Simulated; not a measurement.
SbPdS: competing structures

Method: DFT PBE, scalar-relativistic, plane waves, PAW. All cells share a 420 eV cutoff and Γ-centred k meshes spaced at most 0.3 Å⁻¹ (0.19 for metals, 2π included).

Temperature and zero-point effects are left out. Only the structures computed here compete, so a lower one can exist. For metals, differences of a few meV/atom aren't resolved. Spin–orbit coupling is left out. No run is spin-polarised.

```csv
#,started from,space group,atoms,V (Å³/atom),ΔE (meV/atom),gap on mesh (eV)
1,database cell,P2_13 (No. 198),12,20.6,0,0.00
2,"matlockite type, changed",P4/nmm (No. 129),6,21.2,485,0.00
```

The lowest structure: Space group P2_13 (No. 198), cubic, a = 6.272 Å. Around Sb lie 1 S at 2.52 Å and 3 Pd at 2.67 Å; Pd has 3 S at 2.57 Å and 3 Sb at 2.67 Å; S is coordinated by 1 Sb at 2.52 Å and 3 Pd at 2.57 Å. Its energy against the elements is -0.40 eV/atom. The zero of energy is the lowest elemental structures computed at the same level; no fitted shifts are applied.

Space group P2_13 (No. 198). a = 6.272 Å, b = 6.272 Å, c = 6.272 Å, α = 90.00°, β = 90.00°, γ = 90.00°
```json
{"atom": "Sb", "site": "4a", "symmetry": ".3.", "x": "0.1210", "y": "0.6210", "z": "0.8790"}
{"atom": "Pd", "site": "4a", "symmetry": ".3.", "x": "0.4888", "y": "0.9888", "z": "0.5112"}
{"atom": "S", "site": "4a", "symmetry": ".3.", "x": "0.8886", "y": "0.3886", "z": "0.1114"}
```

The second: Space group P4/nmm (No. 129), tetragonal, a = 4.901 Å, c = 5.288 Å. Sb has 2 Pd at 2.57–2.72 Å and 4 S at 2.83 Å; Pd has 2 Sb at 2.57–2.72 Å and 4 S at 2.78 Å; around S lie 4 Pd at 2.78 Å, 4 Sb at 2.83 Å and 4 S at 3.47 Å.

Timing: 8 of the runs behind this took 4.3 s to 6.9 min of wall time each (median 68 s), on 1 to 10 threads of various Arm Neoverse and Intel Xeon processors (where recorded). Launch command of the longest: `dft run input.yaml --threads 1 --pin off --max-ram 2560MiB --backend cpu --events-out ev --progress --plain --runs-dir out`. Some hosts were shared, and the program was a development build.
